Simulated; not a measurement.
# AgB₂ under strain

Computed with DFT PBE, scalar-relativistic, plane waves, PAW. (420 eV cutoff, 18×18×10 k-mesh, Gaussian smearing of 0.10 eV, no spin polarisation)

Reference structure (relaxed):

```xyz
3
Lattice="3.0223 0.0000 0.0000 -1.5112 2.6174 0.0000 0.0000 0.0000 4.0580" Properties=species:S:1:pos:R:3 pbc="T T T"
Ag    0.0000    0.0000    0.0000
B     0.0000    1.7449    2.0290
B     1.5112    0.8725    2.0290
```

Deformation: biaxial strain in the a-b plane, with the length and tilt of c and the atoms relaxed, all within the symmetry that the strain leaves. Energies are extrapolated to zero smearing.

| strain (%) | ΔE (meV/atom) | a (Å) | b (Å) | c (Å) |
| --- | --- | --- | --- | --- |
| -3.0 | 27.5 | 2.932 | 2.932 | 4.140 |
| -2.0 | 11.9 | 2.962 | 2.962 | 4.111 |
| -1.0 | 2.9 | 2.992 | 2.992 | 4.085 |
| +0.0 | 0.0 | 3.022 | 3.022 | 4.058 |
| +1.0 | 2.6 | 3.053 | 3.053 | 4.030 |
| +2.0 | 10.5 | 3.083 | 3.083 | 4.003 |
| +3.0 | 23.0 | 3.113 | 3.113 | 3.976 |

Question: What stiffness (1/V) d²E/dε² at zero strain does a cubic fit over all points give?

Answer: A cubic fit gives (1/V) d²E/dε² = 842 GPa at zero strain (twice the biaxial modulus).

Question: How does the free axis c answer a small strain?

Answer: Between the innermost points its strain is -0.67 times the applied one.

Wall-clock times with 3 atoms in the input, where recorded: PBE single point, 7.2 s; PBE cell relaxation (6 runs), 6.4 to 9.3 s each. They ran on one thread (processor not recorded). The times give a sense of scale, and aren't a controlled comparison. The program was a development build.
